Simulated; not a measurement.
A first try at a relaxation of cell and ions of SnO, space group P4/nmm, using the program through its Python package.

`run_vcrelax.py`
```python
"""Relax cell and ions of SnO."""

from pathlib import Path
import json

import dft as az
import numpy as np

def edges_and_angles(cell):
    cell = np.asarray(cell)
    a, b, c = np.linalg.norm(cell, axis=1)
    cosines = cell[1] @ cell[2] / (b * c), cell[0] @ cell[2] / (a * c), cell[0] @ cell[1] / (a * b)
    return (a, b, c, *np.degrees(np.arccos(cosines)))

system = (
    az.Lattice.from_parameters(3.7986, 3.7986, 4.8408, alpha=90, beta=90, gamma=90)
    .space_group(129, hermann_mauguin="P4/nmm", origin_choice=1)
    .atom("Sn", (0.5, 0.0, 0.2369))
    .atom("O", (0.0, 0.0, 0.0))
)

# a pressure is positive in compression
calculation = (
    system.calculation()
    .functional("pbesol")
    .pseudopotentials("paw")
    .kpoints(6, 6, 4)
    .occupations("fixed")
    .relax(force_tolerance=0.03, pressure=20, stress_tolerance=0.05)
)
out = calculation.run(threads=1, events_out="stream.ndjson")
with open("stream.ndjson") as stream:
    events = [json.loads(line) for line in stream]
steps = [e["data"] for e in events if e["event"] == "relax_step"]
r = out.report
print("step   energy (eV)     max comp. (eV/A)   P (GPa)  SCF")
for s in steps:
    print(f"{s['step']:4d} {s['lagrangian_ev']:15.5f} {s['allowed_force_max_ev_ang']:12.4f} {s['pressure_gpa']:10.3f} {s['n_scf']:5d}")

first, last = steps[0], steps[-1]
symbols = [site.symbol for site in out.lattice.sites]
print(f"energy gained {first['lagrangian_ev'] - last['lagrangian_ev']:.4f} eV in {len(steps) - 1} steps")
for label, vectors in (("before", first["cell_ang"]), ("after", out.lattice.cell_ang)):
    print(label, "a b c (A) {:.4f} {:.4f} {:.4f}  angles {:.2f} {:.2f} {:.2f}".format(*edges_and_angles(vectors)), f" V = {abs(np.linalg.det(vectors)):.3f} A^3")
print("final stress xx yy zz (GPa, compression positive):", np.round(np.diag(r["stress_gpa"]), 3) + 0.0)

print("relaxed fractional positions")
for site in out.lattice.sites:
    print(f"  {site.symbol:2s}", " ".join(f"{v % 1:8.5f}" for v in np.round(site.position_frac, 5)))

change = np.array(last["positions_ang"]) @ np.linalg.inv(last["cell_ang"]) - np.array(first["positions_ang"]) @ np.linalg.inv(first["cell_ang"])
moved = np.linalg.norm(change @ np.array(last["cell_ang"]), axis=1)
print("displacement within the cell, strain taken out (A):", " ".join(f"{s}:{d:.3f}" for s, d in zip(symbols, moved)))

print("atom   start x y z (A)              end x y z (A)")
for symbol, a, b in zip(symbols, first["positions_ang"], last["positions_ang"]):
    print(f"{symbol:3s}", " ".join(f"{v:8.4f}" for v in a), "  ", " ".join(f"{v:8.4f}" for v in b))

n_atoms = len(r["lattice"]["sites"])
print("F =", round(r["free_energy_ev"], 4), "eV for", n_atoms, "atoms")
print("E(sigma -> 0) =", round(r["energy_sigma0_ev"], 4), "eV, TS =", round(r["entropy_ts_ev"], 5), "eV")
print("closed by", r["closed_by"], "after", r["n_iterations"], "iterations")

lines = ["| quantity | value |", "|---|---|"]
lines.append(f"| free energy per atom | {r['free_energy_ev'] / len(out.lattice.sites):.4f} eV |")
lines.append(f"| Fermi level | {r['fermi_energy_ev']:.3f} eV |")
lines.append(f"| volume per atom | {r['setup']['cell_volume_ang3'] / len(out.lattice.sites):.3f} A^3 |")
lines.append(f"| valence electrons | {r['n_electrons']:g} |")
Path("summary.md").write_text("\n".join(lines) + "\n")
```

```console
$ python run_vcrelax.py
DeckWarning: basis.ecutwfc = 420 eV, auto-derived from the records' recommended cutoffs: set by Sn (normal level)
RunWarning: iter 1: σ=0 fill of 20 bands saw a band overlap (occupied 9.9956 eV > unoccupied 9.9521 eV) — on an unconverged iterate often a transient of an unconverged empty band; one that stands at the close is told there (band_overlap_at_count); if the run fails to converge, the spectrum is likely genuinely metallic [...]
RunWarning: the bands overlap at the fill by count (20 filled at each k-point of a channel): the highest filled level, 14.194116 eV at k-index 1, stands 1.3719 eV over the lowest empty one, 12.822220 eV at k-index 27, so that a fill of the lowest levels lies lower and no gap is reported. A metal, or a carrier in a [...]
step   energy (eV)     max comp. (eV/A)   P (GPa)  SCF
   1    -13021.41507       0.1944      0.591     7
   2    -13021.23798       0.1773      9.909     7
   3    -13020.92512       0.0990     17.879     6
   4    -13020.78137       0.1362     20.938     6
   5    -13020.78023       0.3597     18.870     6
   6    -13020.77862       0.0017     20.081     5
   7    -13020.78379       0.0000     19.997     4
   8    -13020.76482       0.0037     19.496     6
   9    -13020.74091       0.0003     20.020     4
  10    -13020.73988       0.0000     20.004     6
energy gained -0.6752 eV in 9 steps
before a b c (A) 3.7986 3.7986 4.8408  angles 90.00 90.00 90.00  V = 69.850 A^3
after a b c (A) 3.6589 3.6589 4.0506  angles 90.00 90.00 90.00  V = 54.229 A^3
final stress xx yy zz (GPa, compression positive): [20.004 20.004 20.006]
relaxed fractional positions
  Sn  0.50000  0.00000  0.28066
  Sn  0.00000  0.50000  0.71934
  O   0.00000  0.00000  0.00000
  O   0.50000  0.50000  0.00000
displacement within the cell, strain taken out (A): Sn:0.177 Sn:0.177 O:0.000 O:0.000
atom   start x y z (A)              end x y z (A)
Sn    1.8993   0.0000   1.1468      1.8295   0.0000   1.1368
Sn    3.7986   1.8993   3.6940      3.6589   1.8295   2.9138
O     3.7986   0.0000   0.0000      3.6589  -0.0000  -0.0000
O     1.8993   1.8993   0.0000      1.8295   1.8295  -0.0000
F = -13020.7399 eV for 4 atoms
E(sigma -> 0) = -13020.7399 eV, TS = 0.0 eV
closed by deck_thresholds after 6 iterations
```
(Warnings from the package without file and line, shortened, repeats left out.)

No error stopped it. What is wrong with the input all the same?

The fault: fixed occupations, though the bands overlap at this level of theory. The change:

```diff
--- before
+++ after
@@ -27,3 +27,3 @@
     .kpoints(6, 6, 4)
-    .occupations("fixed")
+    .occupations("fermi_dirac", width=0.1)
     .relax(force_tolerance=0.03, pressure=20, stress_tolerance=0.05)
```

The mended script runs so:

Output of `python run_vcrelax.py`:
```text
DeckWarning: basis.ecutwfc = 420 eV, auto-derived from the records' recommended cutoffs: set by Sn (normal level)
step   energy (eV)     max comp. (eV/A)   P (GPa)  SCF
   1    -13021.41964       0.2402      0.452     7
   2    -13021.26876       0.2511      9.372     8
   3    -13020.96066       0.2503     17.055     7
   4    -13020.70176       0.1717     21.697     7
   5    -13020.73349       0.3072     22.261     6
   6    -13020.80379       0.0102     19.812     6
   7    -13020.79399       0.0015     19.997     4
   8    -13020.77449       0.0047     19.469     7
   9    -13020.75034       0.0002     20.016     5
  10    -13020.74961       0.0001     20.002     6
energy gained -0.6700 eV in 9 steps
before a b c (A) 3.7986 3.7986 4.8408  angles 90.00 90.00 90.00  V = 69.850 A^3
after a b c (A) 3.6248 3.6248 4.0996  angles 90.00 90.00 90.00  V = 53.867 A^3
final stress xx yy zz (GPa, compression positive): [19.997 19.997 20.012]
relaxed fractional positions
  Sn  0.50000  0.00000  0.28264
  Sn  0.00000  0.50000  0.71736
  O   0.00000  0.00000  0.00000
  O   0.50000  0.50000  0.00000
displacement within the cell, strain taken out (A): Sn:0.188 Sn:0.188 O:0.000 O:0.000
atom   start x y z (A)              end x y z (A)
Sn    1.8993   0.0000   1.1468      1.8124   0.0000   1.1587
Sn    3.7986   1.8993   3.6940      3.6248   1.8124   2.9409
O     3.7986   0.0000   0.0000      3.6248  -0.0000  -0.0000
O     1.8993   1.8993   0.0000      1.8124   1.8124  -0.0000
F = -13020.7496 eV for 4 atoms
E(sigma -> 0) = -13020.7414 eV, TS = 0.01633 eV
closed by deck_thresholds after 6 iterations
```
(Warnings from the package without file and line.)

It writes `summary.md`:
```text
| quantity | value |
|---|---|
| free energy per atom | -3255.1874 eV |
| Fermi level | 14.257 eV |
| volume per atom | 13.467 A^3 |
| valence electrons | 40 |
```

Caveats:
- Absolute energies stand on the zero of these potentials, so only differences at equal settings mean something.
- Part of the cell is held or a pressure is applied, so the end point needn't be the zero-pressure lattice.
- At a fixed pressure a relaxation lowers the enthalpy F + PV, while F alone can rise.
- The mesh is modest for a metal, so energies can be off by several to tens of meV an atom and pressures by half a GPa or more; differences at equal mesh fare better.
- Energies along a relaxation are free energies. Rows at an unchanged volume are solved on a plane-wave basis chosen afresh for that cell, so the energy jumps there and such rows are no steps of the walk.
- Symmetry holds the cell in this phase, whether or not it is the stable one at this pressure.
- The starting cell is as deposited in a crystallographic database; the results hold for this polymorph, which needn't be the stable one.
- It ran for 32 s on 1 thread of Arm Neoverse V1, on a shared host, peak memory 0.42 GiB.
